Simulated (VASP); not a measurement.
Runs of VASP 6.6.1 on TlCl. The structure is cubic, space group Fm-3m (No. 225). The conventional cell has a = 6.439 Å, b = 6.439 Å, c = 6.439 Å, α = 90.00°, β = 90.00°, γ = 90.00°. Tl (site symmetry m-3m) is surrounded by 6 Cl at 3.22 Å. Cl (site symmetry m-3m) is surrounded by 6 Tl at 3.22 Å. The cell comes from a database or a generator and needn't be the stable form of this composition.

```tsv
task	cell	cutoff (eV)	smearing	target pressure	gap on the mesh (eV)	pressure (GPa)
relaxation of cell and atoms	relaxed	600	gaussian 0.02 eV	-	2.46	0.0
single point	Fm-3m, 20.45 Å³/atom	520	gaussian 0.01 eV	-	0.36	31.9
single point	Fm-3m, 33.76 Å³/atom	520	gaussian 0.02 eV	-	(a)	-0.1
relaxation of cell and atoms	relaxed to 32 GPa	600	gaussian 0.01 eV	32 GPa	0.36	32.0
```

Alike in all rows: level PBE+D3(BJ); potentials or basis VASP PAW PBE potentials, release 64 (Tl_d, Cl); no spin polarisation; k mesh 8 × 8 × 8.

**Question.** Estimate the missing entries.

**Answer.** (a) 2.47.

Caveats: spin-orbit coupling is left out, which as a rule narrows the gap of such compounds by several tenths of an eV; the pressure on the cell as given is tens of GPa (some runs); the cell is relaxed towards a set pressure, so the enthalpy falls and the energy may rise (some runs); the volume moved by over 15 % at a fixed basis, so the end points are rough (some runs).

A k mesh can miss the band edges, and the runs leave out spin-orbit coupling on Tl.

Wall-clock times with 2 atoms in the input: PBE+D3(BJ) single point (2 runs), 39 to 49 s each; PBE+D3(BJ) cell relaxation (2 runs), 76 s to 10 min each. They ran on one MPI rank of Intel Xeon Platinum 8175M (Skylake/Cascade Lake). Launch command: `mpirun -np 1 vasp_std > vasp.out`. This isn't a like-for-like benchmark. The hosts were shared, so the times are rough.
